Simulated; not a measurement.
PtRh, DFT, PBE, all-electron LAPW, scalar-relativistic, run on 1 thread of Arm Neoverse V1 on a shared host.

Structure from Materials Project entry mp-1219734 (possibly hypothetical), not relaxed further.

Command: `dft run input.yaml --threads 1 --pin off --max-ram 2048MiB --backend cpu --events-out ev --progress --plain --runs-dir out`

```yaml
crystal:
  lattice:
    - [1.370260657, 0.7911203592, 4.4762400203]
    - [-1.370260657, 0.7911203592, 4.4762400203]
    - [0.0, -1.5822407184, 4.4762400203]
  atoms:
    - { symbol: Rh, position: [0.5, 0.5, 0.5] }
    - { symbol: Pt, position: [0.0, 0.0, 0.0] }
kpoints:
  mp_grid: { grid: [14, 14, 14] }
  band_path:
    path:
      - [0.0, 0.0, 0.0]
      - [0.5, 0.5, 0.5]
      - [0.8125091906, 0.1874908094, 0.5]
      - [0.5, -0.1874908094, 0.1874908094]
      - [0.5, 0.0, 0.0]
      - [0.0, 0.0, 0.0]
      - [0.3437454047, -0.3437454047, 0.0]
      - [0.6562545953, 0.0, 0.3437454047]
      - [0.5, 0.0, 0.5]
    npoints: 5
scf:
  occupations: { method: fermi_dirac, width: 0.03 }
hamiltonian:
  xc: pbe
  pseudopotentials: { kind: all_electron, lapw: { basis_error: 0.00025 } }
output:
  forces: true
  stress: true
  eigenvalues: true
```

Problem. How large is the problem that the program sets up?

Solution. 288 irreducible k-points, 349 plane waves at Γ, 42 bands.

Problem. Estimate the wall time and the peak memory.

Solution. 3.1 min of wall time for 11 SCF iterations, with a peak of 1.4 GiB. Times on shared machines scatter by tens of per cent.

Problem. And the same cell and mesh by frozen-core PAW, asked for forces, stress, eigenvalues, efg and the same band path, on the same hardware?

Solution. 13 s, peak memory 0.46 GiB.
